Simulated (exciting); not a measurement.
GaP, 4 atoms in the cell. It takes space group P6_3mc (No. 186, hexagonal). The conventional cell has a = 3.842 Å, b = 3.842 Å, c = 6.333 Å, α = 90.00°, β = 90.00°, γ = 120.00°. Ga (site symmetry 3m) has 4 P at 2.36 to 2.37 Å as nearest neighbours. P (site symmetry 3m) has 4 Ga at 2.36 to 2.37 Å as nearest neighbours. Measurements of this composition are mostly on another form, of space group No. 216.

| Item | Value |
| --- | --- |
| Program | exciting sodium |
| Task | band structure |
| Functional | PBE |
| Potentials or basis | all-electron LAPW+lo, shipped species files, valence relativity iora* |
| rgkmax | 7.5 |
| k mesh | 4 × 4 × 3 |
| Occupations | fermi-dirac, width 0.1 eV |
| Spin | collinear spin, ferromagnetic start |
| Fixed moment | 0 μB |
| outputlevel | normal |
| reducebf | 0.5 |
| gmaxvr (cutoff of density and potential) | 14 1/bohr |
| lmaxapw (and lmaxmat) | 10 |
| lmaxvr | 8 |
| nempty | 28 |
| Valence relativity | iora* |
| epsengy | 1e-06 Ha |
| epspot | 1e-06 Ha |
| maxscl | 120 |
| Muffin-tin radii | Ga 2.0, P 2.0 bohr |

Potentials or basis: all-electron LAPW+lo, shipped species files, valence relativity iora*.

Launch:

```sh
$ OMP_NUM_THREADS=1 exciting_smp
```

Hardware: 1 thread of Intel(R) Xeon(R) Platinum 8259CL CPU @ 2.50GHz (Skylake/Cascade Lake), with other jobs on the host.

Task: How long does it take, and how much memory?

Result: Run time: 6 min on 1 thread of Intel(R) Xeon(R) Platinum 8259CL CPU @ 2.50GHz (Skylake/Cascade Lake) (shared host), peak memory 0.24 GiB. Counts: scf iterations 21, plane waves 501.
